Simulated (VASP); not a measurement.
The system is GaP.

```
Ga P
1.0
     3.84172    0.00000    0.00000
    -1.92086    3.32703    0.00000
     0.00000    0.00000    6.33293
Ga P
2 2
Direct
  0.66667 0.33333 0.50005
  0.33333 0.66667 0.00005
  0.66667 0.33333 0.87395
  0.33333 0.66667 0.37395
```

Measurements of this composition are mostly on another form, of space group No. 216.

* Program: VASP 6.6.1
* Task: relaxation of cell and atoms
* Functional: PBE
* Potentials or basis: VASP PAW PBE potentials, release 64 (Ga_d, P)
* Cutoff: 600 eV
* k mesh: 12 × 12 × 4
* Occupations: fermi-dirac, width 0.02 eV
* Spin: no spin polarisation

At the start: pressure 2.6 GPa; volume 20.24 Å³/atom.

Task: Where does the relaxation end?

Result: Over 12 steps the energy falls by 4.6 meV/atom and the volume is 20.85 Å³/atom (+3.0 %); space group P6_3mc (No. 186, to 0.05 Å).

Step by step:
```tsv
step	energy change (eV)	largest force (eV/Å)	pressure (GPa)	volume (Å³)
1	0.0000	0.0020	2.55	80.94
2	-0.0133	0.0152	-1.12	84.78
3	-0.0184	0.0090	0.02	83.38
4	-0.0184	0.0094	-0.07	83.43
5	-0.0184	0.0001	0.24	83.33
6	-0.0184	0.0078	-0.07	83.37
7	-0.0184	0.0016	0.12	83.36
8	-0.0184	0.0068	0.01	83.37
9	-0.0184	0.0050	0.04	83.37
10	-0.0184	0.0006	-0.11	83.42
11	-0.0184	0.0081	0.07	83.39
12	-0.0184	0.0015	0.00	83.41
```

Final structure:
```xyz
4
Lattice="3.8806 0.0000 0.0000 -1.9403 3.3607 0.0000 0.0000 0.0000 6.3954" Properties=species:S:1:pos:R:3 pbc="T T T"
Ga    1.9403    1.1202    3.1977
Ga    0.0000    2.2405    0.0000
P     1.9403    1.1202    5.5896
P     0.0000    2.2405    2.3919
```

Time and hardware: the PBE cell relaxation behind this (4 atoms in its input) needed 4.1 min (wall time) on one MPI rank of Intel Xeon 6975P-C (Granite Rapids). Command: `mpirun -np 1 vasp_std > vasp.out`. The host was shared with other jobs.
